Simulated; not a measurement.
The cell is COD entry 1509711, as deposited and not checked against the literature; nothing was relaxed.

Input and log of a run on BaAg2S2: DFT, PBE, all-electron LAPW, scalar-relativistic.

```yaml
crystal:
  lattice:
    - [4.3860011167, 0.0, 0.0]
    - [-2.1930005584, 3.7983883881, 0.0]
    - [0.0, 0.0, 7.194]
  atoms:
    - { symbol: Ba, position: [0.0, 0.0, 0.0] }
    - { symbol: Ag, position: [0.3333333333, 0.6666666667, 0.6225] }
    - { symbol: Ag, position: [0.6666666667, 0.3333333333, 0.3775] }
    - { symbol: S, position: [0.3333333333, 0.6666666667, 0.2529] }
    - { symbol: S, position: [0.6666666667, 0.3333333333, 0.7471] }
kpoints:
  mp_grid: { grid: [6, 6, 3] }
  band_path:
    path:
      - [0.0, 0.0, 0.0]
      - [0.5, 0.0, 0.0]
      - [0.3333333333, 0.3333333333, 0.0]
      - [0.0, 0.0, 0.0]
      - [0.0, 0.0, 0.5]
      - [0.5, 0.0, 0.5]
      - [0.3333333333, 0.3333333333, 0.5]
      - [0.0, 0.0, 0.5]
      - [0.5, 0.0, 0.5]
    npoints: 8
scf:
  occupations: { method: fermi_dirac, width: 0.02 }
hamiltonian:
  xc: pbe
  pseudopotentials: { kind: all_electron, lapw: { basis_error: 0.001 } }
output:
  forces: true
  stress: true
  eigenvalues: true
  populations: true
  dos: { projected: true, de: 0.2, e_range: [-14, 8] }
```

Output:

```
Ba: projections on atomic orbitals take those of the free atom 1s2 2s2 2p6 3s2 3p6 3d10 4s2 4p6 4d10 5s2 5p6 6s2, of charge +0.00 (hamiltonian.pseudopotentials.projection_atoms)
Ag: projections on atomic orbitals take those of the free atom 1s2 2s2 2p6 3s2 3p6 3d10 4s2 4p6 4d10 5s1, of charge +0.00 (hamiltonian.pseudopotentials.projection_atoms)
S: projections on atomic orbitals take those of the free atom 1s2 2s2 2p6 3s2 3p4, of charge +0.00 (hamiltonian.pseudopotentials.projection_atoms)
LAPW: plane waves up to 7.604 Å⁻¹, error target 1.0e-3 eV per atom; small_component_spin mean_spin; S in spheres of 1.159 Å, 14 of its electrons in bands, Dirac shells []; Ag in spheres of 1.500 Å, 19 of its electrons in bands, Dirac shells []; Ba in spheres of 1.500 Å, 28 of its electrons in bands, Dirac shells []
Engine: dft
Pseudopotentials: kind: all_electron
Pseudopotential: Ba, LAPW, valence charge 28, Koelling and Harmon's equation, gaussian nucleus
Pseudopotential: Ag, LAPW, valence charge 19, Koelling and Harmon's equation, gaussian nucleus
Pseudopotential: S, LAPW, valence charge 14, Koelling and Harmon's equation, gaussian nucleus
Functional definition: PBE
  parameter kappa = 0.804
  parameter beta = 0.06672455060314922
  exchange = pbe_x(kappa = kappa, mu = beta*pi^2/3)
  correlation = pbe_c(beta = beta)
Crystal: 5 atoms, lattice volume = 119.850 Å³
Basis set: ecut = 220.29760126740496 eV, 893 PW (Γ), exchange–correlation at level 2
Bands: 57, of which v1, the nominal top of the filled ones, is band 47 counted from 1 (46 counted from 0)
Symmetry: 12 space group operations
Space group: P-3m1 (ITA 164), of the structure as read, at distance tolerance 4.9e-5 Å
k-points: 17 of 108
Non-local potential: Ba, projectors of the file, none
Non-local potential: Ag, projectors of the file, none
Non-local potential: S, projectors of the file, none
Initial density: superposition of atomic densities (chi_scale 0.1, normalization cell, long waves kept (reshape's long-wave potential 0.26 eV rms))
Initial wavefunctions: plane waves of lowest kinetic energy (no species holds an atomic orbital)
Functional: x = pbe(κ = 0.804, μ = 0.2195149727645171), c = pbe(β = 0.06672455060314922)
iter 1 solved again at ethr=5.39e-3 eV; its pass at ethr=1.00e-1 eV (dr2=5.07e0 eV) is discarded
SCF iter   1: F=—  HF=-532416.395670 eV  |F-HF|=—  |Δ(HF+E_count)|=         —  Δρ=3.39e-2  dr2=5.08e0  ethr=5.39e-3  ⟨swp⟩=2.0  Hψ=6354  notcnv=0
preconditioner: auto → Resta (q_TF=auto, 2.620 Å⁻¹)  ε∞=6.3  [insulator: Δε(μ)=0.746 eV  Ē_g=9.556 eV  σ=0.020 eV  W_gap=1.00  n_scr=34 (ndim 8)  ℏωp=22.0 eV  f_vac=0.041  D(μ)=0.00/eV (n_scr^D=0)  ε∞_Penn≈6.3]
iter 2 solved again at ethr=3.92e-4 eV; its pass at ethr=5.39e-3 eV (dr2=3.68e-1 eV) is discarded
SCF iter   2: F=—  HF=-532415.027879 eV  |F-HF|=—  |Δ(HF+E_count)|=    1.37e0  Δρ=1.13e-2  dr2=3.67e-1  ethr=3.92e-4  ⟨swp⟩=2.0  Hψ=5273  notcnv=0
SCF iter   3: F=—  HF=-532414.754021 eV  |F-HF|=—  |Δ(HF+E_count)|=   2.74e-1  Δρ=1.04e-2  dr2=4.00e-1  ethr=3.90e-4  ⟨swp⟩=2.6  Hψ=3094  notcnv=0
SCF iter   4: F=—  HF=-532414.695229 eV  |F-HF|=—  |Δ(HF+E_count)|=         —  Δρ=5.21e-3  dr2=8.69e-2  ethr=3.90e-4  ⟨swp⟩=2.7  Hψ=3003  notcnv=0
the basis was enlarged: its passes take 408.7 KiB over the memory plan, 2 of 2 planned eigensolver slots
SCF iter   5: F=—  HF=-532414.691318 eV  |F-HF|=—  |Δ(HF+E_count)|=   3.91e-3  Δρ=1.24e-3  dr2=3.16e-3  ethr=9.24e-5  ⟨swp⟩=3.0  Hψ=3142  notcnv=0
SCF iter   6: F=—  HF=-532414.693202 eV  |F-HF|=—  |Δ(HF+E_count)|=   1.88e-3  Δρ=4.78e-4  dr2=5.85e-4  ethr=3.36e-6  ⟨swp⟩=3.0  Hψ=3083  notcnv=0
SCF iter   7: F=—  HF=-532414.693916 eV  |F-HF|=—  |Δ(HF+E_count)|=   7.14e-4  Δρ=1.73e-4  dr2=1.04e-4  ethr=6.23e-7  ⟨swp⟩=3.0  Hψ=3130  notcnv=0
SCF iter   8: F=—  HF=-532414.694044 eV  |F-HF|=—  |Δ(HF+E_count)|=   1.27e-4  Δρ=5.07e-5  dr2=5.84e-6  ethr=1.11e-7  ⟨swp⟩=3.0  Hψ=3144  notcnv=0
SCF iter   9: F=—  HF=-532414.694056 eV  |F-HF|=—  |Δ(HF+E_count)|=   1.23e-5  Δρ=2.29e-5  dr2=1.33e-6  ethr=6.21e-9  ⟨swp⟩=3.0  Hψ=3106  notcnv=0
SCF iter  10: F=—  HF=-532414.694056 eV  |F-HF|=—  |Δ(HF+E_count)|=   4.54e-8  Δρ=1.04e-5  dr2=2.39e-7  ethr=1.41e-9  ⟨swp⟩=3.0  Hψ=3051  notcnv=0
SCF iter  11: F=-532414.694056 eV  HF=-532414.694056 eV  |F-HF|=5.12e-9  |Δ(HF+E_count)|=   1.53e-7  Δρ=3.06e-6  dr2=2.75e-8  ethr=2.55e-10  ⟨swp⟩=3.0  Hψ=3096  notcnv=0
SCF 1 converged in 11 iterations: F = -532414.694056 eV  dr2 = 2.75e-8
NSCF: frozen V_eff on 65 k-points
SCF converged after 11 iterations
Free energy (F): -532414.694056 eV
Harris-Foulkes:  -532414.694056 eV  (|F-HF|=5.12e-9)
Internal energy: -532414.694056 eV  (E = F + TS)
E sigma→0 (E₀):  -532414.694056 eV
Fermi energy:    11.313537 eV
--- Per-component energies (eV) ---
  E_band       = -5207.830295
  E_kinetic    = 560196.688956
  E_xc         = -14925.554669
  E_electrostatic = -1077685.828343  (all electrons and nuclei)
  E_smearing   = -0.000000  (= −TS)
  E_closure    = 0.000000  (closes the sum)
  E_atoms      = -532394.734047  (free atoms, spherical and without spin; not in F)
  Σ components = -532414.694056   (vs F -532414.694056, Δ=0.00e0)
  Basis errors (estimates in eV, not in F): energy 3.5e-4 per atom: plane waves 3.1e-4 (1.8e-4 summed), levels above the bands 3.1e-155, relativity 8.6e-8, radial functions 3.9e-5, core shells 1.7e-7; eigenvalues (radial functions only) 1.8e-5; not estimated: angular momenta, meshes, grids; target (lapw.basis_error) 1.0e-3; muffin-tin radii S 1.159 Å, Ag 1.500 Å, Ba 1.500 Å
--- Forces (eV/Å), atoms counted from 1 ---
  atom   1  Ba     0.00000000     0.00000000     0.00000000
  atom   2  Ag    -0.00000000    -0.00000000     0.03804266
  atom   3  Ag     0.00000000     0.00000000    -0.03804266
  atom   4  S     -0.00000000    -0.00000000     0.07504029
  atom   5  S      0.00000000     0.00000000    -0.07504029
  max |Σ_I F_I| component: 4.63e-17 eV/Å
--- Stress (GPa, compression-positive) ---
        0.904457       0.000000       0.000000
        0.000000       0.904457      -0.000000
        0.000000      -0.000000       1.055535
  P = ⅓ Tr σ = 0.9548 GPa (9.548 kbar)
--- Band table (eV; the first three rows and the last of 17) ---
  k-point 0: bands = ["-225.6620", "-193.9617", "-193.9617", "-162.7828", "-162.7828", "-162.7820", "-138.7417", "-138.7417", "-138.7387", "-138.7387", "-138.7387", "-138.7387", "-79.7826", "-79.7793", "-71.5674", "-71.5674", "-71.5673", "-71.5609", "-71.5609", "-43.3177", "-43.3020", "-43.2817", "-43.2817", "-43.2650", "-43.2650", "-15.8291", "-2.1652", "-1.2946", "-0.9324", "-0.9324", "0.1991", "6.5400", "6.5400", "6.7449", "6.7573", "6.7573", "6.7968", "7.4333", "7.4333", "7.9865", "8.2459", "8.2459", "10.0266", "10.0266", "10.6733", "10.8207", "10.8207", "11.7925", "13.6044", "14.2544", "14.7730", "14.7730", "15.6736", "15.6736", "17.2589", "17.4942", "17.4942"]
  k-point 1: bands = ["-225.6620", "-193.9617", "-193.9617", "-162.7828", "-162.7828", "-162.7820", "-138.7417", "-138.7417", "-138.7387", "-138.7387", "-138.7387", "-138.7387", "-79.7826", "-79.7793", "-71.5674", "-71.5674", "-71.5673", "-71.5609", "-71.5609", "-43.3177", "-43.3020", "-43.2817", "-43.2817", "-43.2650", "-43.2650", "-15.8290", "-2.2465", "-1.1278", "-0.9326", "-0.9326", "0.1139", "6.3236", "6.4644", "6.4644", "6.8359", "6.8359", "7.2859", "7.4812", "7.4812", "7.9609", "8.2123", "8.2123", "10.1309", "10.1309", "10.2669", "10.5998", "10.5998", "12.6968", "13.3599", "14.5296", "14.7993", "14.7993", "16.0261", "16.1329", "16.1329", "17.4403", "17.4403"]
  k-point 2: bands = ["-225.6620", "-193.9617", "-193.9617", "-162.7828", "-162.7828", "-162.7820", "-138.7417", "-138.7417", "-138.7387", "-138.7387", "-138.7387", "-138.7387", "-79.7824", "-79.7795", "-71.5674", "-71.5674", "-71.5673", "-71.5609", "-71.5609", "-43.3173", "-43.3040", "-43.2822", "-43.2799", "-43.2654", "-43.2646", "-15.8178", "-2.0437", "-1.6566", "-0.9675", "-0.6023", "0.0482", "6.4325", "6.5747", "6.7356", "6.8425", "6.9116", "7.0151", "7.4140", "7.5303", "7.9321", "8.2123", "8.2664", "9.5003", "9.9080", "9.9513", "10.5980", "10.6131", "12.6291", "13.5882", "14.5112", "15.2481", "15.2785", "15.6556", "15.9991", "17.0977", "17.9379", "18.2155"]
  k-point 16: bands = ["-225.6620", "-193.9617", "-193.9617", "-162.7828", "-162.7828", "-162.7820", "-138.7417", "-138.7417", "-138.7387", "-138.7387", "-138.7387", "-138.7387", "-79.7809", "-79.7809", "-71.5674", "-71.5674", "-71.5673", "-71.5609", "-71.5609", "-43.3127", "-43.3127", "-43.2843", "-43.2708", "-43.2708", "-43.2630", "-15.7780", "-1.8923", "-1.8923", "-1.1492", "-0.3015", "-0.3015", "6.7495", "6.7495", "6.8092", "7.1547", "7.1547", "7.2417", "7.3594", "8.0449", "8.0478", "8.0478", "8.2524", "8.2524", "8.3622", "9.5896", "9.5896", "10.1162", "14.4849", "14.4849", "15.2617", "15.3971", "15.3971", "16.3309", "17.4375", "17.4375", "18.5390", "18.9444"]
--- Löwdin populations: 5 sites ---
  site symbol       q [e]
     0     Ba     54.3547
     1     Ag     46.5053
     2     Ag     46.5053
     3      S     17.0212
     4      S     17.0212
  spilling = 0.003254 (of n_electrons = 182.000000)
```

The run behind this (5 atoms in its input) needed 17 s (wall time) on 2 threads (processor not recorded). The program was a development build.
